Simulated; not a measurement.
**PtPb: checking dH/dP = V**

The calculation used DFT PBEsol, scalar-relativistic, plane waves, PAW. Run with 420 eV cutoff, 12×12×6 k-mesh, Gaussian smearing of 0.10 eV, no spin polarisation.

Starting point, cell and atoms relaxed:

```xyz
4
Lattice="3.7431 0.0000 0.0000 -1.8716 3.2416 0.0000 0.0000 0.0000 7.2661" Properties=species:S:1:pos:R:3 pbc="T T T"
Pt    0.0000    2.1611    1.8165
Pt    1.8716    1.0805    5.4496
Pb    0.0000    0.0000    0.0000
Pb    0.0000    0.0000    3.6331
```

Cell and atoms were relaxed at each target pressure within the start's symmetry (P6_3/mmc), at zero temperature; other phases can be more stable under pressure. H = E + PV with P the target; E is the free energy at the smearing used, whose derivative the pressure is, per atom and counted from zero pressure. The mesh named is that at zero pressure; some other pressures ran on another.

Spin–orbit coupling is left out, which can shift energies with elements as heavy as these.

| P (GPa) | V (Å³/atom) | E − E0 (meV) | H − H0 (meV) |
| --- | --- | --- | --- |
| 0 | 22.042 | 0.0 | 0.0 |
| 3 | 21.315 | 6.3 | 405.4 |
| 8 | 20.309 | 40.5 | 1054.5 |
| 15 | 18.536 | 158.8 | 1894.1 |
| 30 | 17.256 | 333.3 | 3564.3 |
| 60 | 15.693 | 759.3 | 6636.1 |

Task: Thermodynamics gives dH/dP = V along a relaxed path. Integrate V over P by the trapezoid rule and compare with the computed enthalpies.

Result: With 1 eV/Å³ = 160.22 GPa, each step adds the mean volume times ΔP / 160.22:
| P (GPa) | ∫V dP (meV) | H − H0 (meV) | difference (meV) |
| --- | --- | --- | --- |
| 3 | 405.9 | 405.4 | 0.5 |
| 8 | 1055.4 | 1054.5 | 0.9 |
| 15 | 1904.0 | 1894.1 | 9.9 |
| 30 | 3579.4 | 3564.3 | 15.1 |
| 60 | 6664.1 | 6636.1 | 28.0 |

The rule runs 28.0 meV high at 60 GPa. Between 8 and 15 GPa the cell collapses within the same symmetry (a 3.54 → 3.16 Å, b 3.54 → 3.16 Å, c 7.48 → 8.56 Å), so V falls steeply somewhere between these two points, and the points alone don't tell where.

Task: At 60 GPa, how much of the enthalpy change is stored energy and how much is the PV term?

Result: E rises by 759 meV/atom and PV is 60 × 15.693 / 160.22 = 5877 meV/atom, so PV makes 89 % of ΔH. So between rival structures at high pressure a small difference in volume can outweigh the difference in energy: 1 % of this volume is worth 58.8 meV/atom at this pressure.

Task: What bulk modulus do the lowest pressures give, and how is the compression shared among the axes?

Result: From the pressures that the runs reached, -3.03 GPa (22.918 Å³) and 2.94 GPa (21.315 Å³), B = −ΔP/Δln V = 5.97 / 0.0725 = 82 GPa, a mean over that range. The linear compressibilities −Δln(length)/ΔP are 7.65 along a, 7.65 along b, -3.16 along c (in TPa⁻¹). With fixed angles they add up to 1/B: 12.14 against 12.14. Softest: a and b, at 63 % of the volume change per axis, while a negative value marks an axis that lengthens under pressure.

Timing: 7 of the runs behind this (inputs of 4 atoms) took 53 s to 2.6 min of wall time each (median 80 s), on one thread of Arm Neoverse V2. For example: PBEsol cell relaxation, 76 s. Launch command: `dft run input.yaml --threads 1 --pin off --max-ram 2560MiB --backend cpu --events-out ev --progress --plain --runs-dir out`. The hosts were shared, and the program was a development build.
